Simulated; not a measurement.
# Sensitivity of the gradients in Be12Fe to the input

This input was run with an electronic-structure code:

```yaml
crystal:
  lattice:
    - [-3.5849272475, 3.5849272475, 2.062065195]
    - [3.5849272475, -3.5849272475, 2.062065195]
    - [3.5849272475, 3.5849272475, -2.062065195]
  atoms:
    - { symbol: Be, position: [0.0, 0.0, 0.5] }
    - { symbol: Be, position: [0.5, 0.5, 0.5] }
    - { symbol: Be, position: [0.0, 0.5, 0.0] }
    - { symbol: Be, position: [0.5, 0.0, 0.0] }
    - { symbol: Be, position: [0.34667066, 0.0, 0.34667066] }
    - { symbol: Be, position: [0.65332934, 0.0, 0.65332934] }
    - { symbol: Be, position: [0.0, 0.65332934, 0.65332934] }
    - { symbol: Be, position: [0.0, 0.34667066, 0.34667066] }
    - { symbol: Be, position: [0.2864676, 0.5, 0.7864676] }
    - { symbol: Be, position: [0.7135324, 0.5, 0.2135324] }
    - { symbol: Be, position: [0.5, 0.7135324, 0.2135324] }
    - { symbol: Be, position: [0.5, 0.2864676, 0.7864676] }
    - { symbol: Fe, position: [0.0, 0.0, 0.0], spin: 3.0 }
magnetization:
  spin_polarized: true
kpoints:
  mp_grid: { grid: [6, 6, 6] }
scf:
  occupations: { method: fermi_dirac, width: 0.05 }
  algorithm: density_mixing
hamiltonian:
  xc: pbe
  pseudopotentials: { kind: paw }
output:
  forces: true
  stress: true
  populations: true
  efg:
    quadrupole_moments_barn: { Be: 0.05288, Fe: 0.16 }
    contact_densities: true
```

The quadrupole moment typed for Fe is that of the 14.4 keV Mössbauer state of ⁵⁷Fe; the ground state has I = 1/2 and no quadrupole moment.

It converged. Of its output the block on the nuclei alone is shown, without the SCF iterations, energies, forces and stress (one atom of each set):

```
--- PAW observables at the nuclei: V_zz in 10²¹ V/m², potentials from the cell's mean, atoms counted from 1 ---
  atom   1  Be V_zz =    -0.236071   η = 0.6711   by run symmetry: allowed   C_q = -0.3018 MHz
            electrostatic potential = -244.335458 V   contact ρ = 238.830126 e/Å³   contact ρ_s (e/Å³): all electrons -0.008778, valence -0.007477
  atom   5  Be V_zz =    +0.219081   η = 0.3950   by run symmetry: allowed   C_q = +0.2801 MHz
            electrostatic potential = -243.305017 V   contact ρ = 238.617478 e/Å³   contact ρ_s (e/Å³): all electrons -0.002787, valence -0.004827
  atom   9  Be V_zz =    +0.226473   η = 0.8065   by run symmetry: allowed   C_q = +0.2896 MHz
            electrostatic potential = -243.963842 V   contact ρ = 238.726039 e/Å³   contact ρ_s (e/Å³): all electrons -0.020525, valence -0.021240
  atom  13  Fe V_zz =    -2.203824   η = 0.0000   by run symmetry: allowed   C_q = -8.5261 MHz
            electrostatic potential = -3203.255662 V   contact ρ = 100565.101137 e/Å³   contact ρ_s (e/Å³): all electrons -0.315226, valence +0.685660
```

Problem. Can these gradients be trusted, and how do they compare with a run on standard settings?

Solution. Not as converged values. Against the standard input the change is `kpoints.mp_grid.grid`: [9, 9, 9] → [6, 6, 6]; `scf.algorithm`: not typed → density_mixing. A site carries the number of its first atom; V_zz in 10²¹ V/m².

```tsv
site	atom	V_zz standard	η standard	V_zz here	η here
Be1	1	-0.24	0.61	-0.24	0.67
Be5	5	0.22	0.37	0.22	0.40
Be9	9	0.22	0.80	0.23	0.81
Fe	13	-1.84	0.00	-2.20	0.00
```

The largest change of V_zz is on Fe, from -1.84 to -2.20. The absolute magnetisation of the cell goes from 0.0 to 0.6 μB. SCF iterations: 17 and 15. In the changed run the k-mesh is coarser than the standard one, so its values aren't converged ones.

On the reference run: The largest force is 0.3 eV/Å, so the atoms aren't at the calculated equilibrium and relaxing them would move these values. With no gap above 0.1 eV, as in a metal, the gradients converge slowly in k; expect changes of a tenth or more on a denser mesh. With these PAW files V_zz is typically within 2 to 3 % of all-electron values, but misses above 10 % occur on Fe. The start moments die out, and the run ends without spin.

Of two timed runs behind this (inputs of 13 atoms), the shorter needed 30 s of wall time and the longer 90 s, on one thread of Arm Neoverse V1. Launch command: `dft run input.yaml --threads 1 --pin off --max-ram 2560MiB --backend cpu --events-out ev --progress --plain --runs-dir out`. The hosts were shared, and the program was a development build.
